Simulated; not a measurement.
# MgIn2S4: which input changes reach the field gradients?

Cell: a COD entry.

Space group Fd-3m:1 (No. 227); a = 10.6870 Å.

| site | Wyckoff | site symmetry | x | y | z |
| --- | --- | --- | --- | --- | --- |
| Mg | 8b | -43m | 0.0000 | 0.0000 | 0.5000 |
| In | 16c | .-3m | 0.6250 | 0.6250 | 0.1250 |
| S | 32e | .3m | 0.3840 | 0.3840 | 0.8840 |

One atom of each set is listed; the run and its k-mesh use a cell of 14 atoms with edges of 7.56, 7.56, 7.56 Å.

Reference run. All values are calculated (DFT, PBE, plane waves and PAW, scalar-relativistic, 420 eV cutoff, Γ-centred 5×5×5 k-points, Fermi–Dirac smearing 0.02 eV), not measured.

It gives V_zz (10²¹ V/m²) In -1.64 (η 0.00), S -0.35 (η 0.00), among others. Each of these runs changes the input as listed (caps on SCF iterations aside):

A. kpoints.mp_grid.grid: [5, 5, 5] → [1, 1, 1]
B. hamiltonian.xc: pbe → gga

Q: How does each run end, and how far do the gradients move?

A: 

```json
{"run": "A", "In V_zz (η)": "-4.63 (0.00)", "S V_zz (η)": "0.020 (0.00)", "largest change of a gradient tensor, all atoms": "2.99", "note": "converged; mesh coarser than the reference's"}
{"run": "B", "In V_zz (η)": "–", "S V_zz (η)": "–", "largest change of a gradient tensor, all atoms": "–", "note": "refused: hamiltonian.xc: unknown variant `gga`"}
```

Run A moves a gradient tensor by up to 2.99, on In (V_zz from -1.64 to -4.63). Run A holds the Γ point alone as its k-mesh, so its numbers aren't properties of the crystal. Run B holds an unknown functional.

On the reference run: At this cell the PBE pressure is 5 GPa, so with PBE the cell would grow if it were relaxed. The largest force is 0.8 eV/Å, so the atoms aren't at the calculated equilibrium and relaxing them would move these values. Without spin–orbit coupling (the program notes it for In) the gradients can shift by some per cent, and by up to a factor of two, as the program warns.
